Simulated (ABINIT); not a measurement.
Runs of ABINIT 10.8.3 (patched build) on CuO (Tenorite). The structure is monoclinic, space group C2/c (No. 15). Conventional cell: a = 4.684 Å, b = 3.423 Å, c = 5.129 Å, α = 90.00°, β = 99.54°, γ = 90.00°. Cu (site symmetry -1) is surrounded by 4 O at 1.95 to 1.96 Å. Around O (site symmetry 2) lie 4 Cu at 1.95 to 1.96 Å. 

```tsv
task	level	potentials or basis	cell	k mesh	cutoff (eV)	fine-grid cutoff	gap on the mesh (eV)	pressure (GPa)	largest force (eV/Å)
single point	PBE	JTH PAW PBE v2.0	as given	8 × 8 × 4	707	1306.15 eV	none	5.6	0.27
single point	PBE	SPMS NC PBE v1.0	as given	8 × 8 × 4	1088	-	none	6.0	0.28
single point	PBE	unnamed-code NC PBE	as given	8 × 8 × 4	1252	-	none	5.7	0.27
single point	PBEsol	JTH PAW PBE v2.0	atoms moved at random, drawn with an rms of 0.05 Å	10 × 10 × 5	707	1306.15 eV	none	-2.7	0.48
band structure	PBEsol	JTH PAW PBE v2.0	as given	10 × 10 × 5	707	1306.15 eV	none	(b)	(a)
```

Alike in all rows: no spin polarisation; smearing fermi-dirac 0.05 eV.

**Question.** Fill in the values left out.

**Answer.** (a) 0.34; (b) -2.5.

Caveats: the run has no spin polarisation; semilocal functionals often make such compounds metallic where correlation or magnetic order opens a gap, which also shifts bond lengths; the PAW data sets were made with another functional, which shifts forces and pressure a little (some runs).

A gap of «none» marks a metal or a gap under the smearing width.

Wall times with 4 atoms in the input: PBE single point (3 runs), 3.5 to 7.4 min each on one thread of Arm Neoverse V1; PBEsol band structure, 6.7 min on one thread of Arm Neoverse V2; PBEsol single point, 11 min on one thread of Arm Neoverse V2. Launch command: `abinit run.abi > log 2>&1`. The times give a sense of scale, and aren't a controlled comparison. The hosts were shared with other jobs.
